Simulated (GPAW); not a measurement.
Runs of GPAW 26.7.0 on GaAs. Symmetry: P6_3mc, No. 186, hexagonal system. Conventional cell: a = 3.994 Å, b = 3.994 Å, c = 6.586 Å, α = 90.00°, β = 90.00°, γ = 120.00°. As (site symmetry 3m) is surrounded by 4 Ga at 2.45 to 2.46 Å. Ga (site symmetry 3m) has 4 As at 2.45 to 2.46 Å as nearest neighbours. Measurements of this composition are mostly on another form, of space group No. 216.

| task | level | potentials or basis | cell | k mesh | cutoff (eV) | smearing | response ecut | maxiter | response k mesh | response bands | kernels | other keys | mesh quality | gap on the mesh (eV) |
| --- | --- | --- | --- | --- | --- | --- | --- | --- | --- | --- | --- | --- | --- | --- |
| dielectric tensor | AM05 | PAW data sets generated in the run's folder for this functional, pw | as given | 6 × 6 × 4 | 500 | fermi-dirac 0.001 eV | 80 eV | 150 | 10 × 10 × 5 | 48 | ["RPA"] | - | not flagged | 0.52 |
| Born charges | vdW-DF-cx | GPAW PAW data sets (gpaw-data 1.2.1), pw | atoms relaxed | 4 × 4 × 2 | 660 | fermi-dirac 0.01 eV | - | 75 | - | - | - | several, not listed | coarse | 0.52 |
| electron localisation function | vdW-DF-cx | GPAW PAW data sets (gpaw-data 1.2.1), pw | as given | 4 × 4 × 2 | 660 | fermi-dirac 0.01 eV | - | 150 | - | - | - | - | coarse | (a) |
| dielectric tensor | LDA | the program's PAW data sets (release 1.2.1) made for this functional, pw | as given | 6 × 6 × 4 | 500 | fermi-dirac 0.001 eV | 80 eV | 150 | 10 × 10 × 5 | 48 | ["RPA"] | - | not flagged | 0.31 |

Alike in all rows: no spin polarisation.

Task: Estimate the missing entries.

Result: (a) 0.53.

Caveats: some runs use coarse meshes; the gap is small at this level, which inflates the dielectric constant (some runs); the long-wavelength limit can be off by a per cent or two (some runs); an odd mesh through Γ misses points on the zone boundary, where band edges often lie (some runs); the LO-TO splitting is left out (some runs).

A k mesh can miss the band edges, and the runs leave out spin-orbit coupling on As, Ga.

Runs at the PBE level aren't shown here.

Timing: 4 timed runs behind this (inputs of 4 atoms) needed 8.9 s to 2.8 min of wall time each, on one thread of Intel Xeon Platinum 8581C (Emerald Rapids) or Intel Xeon at 2.6 GHz (Ice Lake). The hosts were shared, so the times are rough.
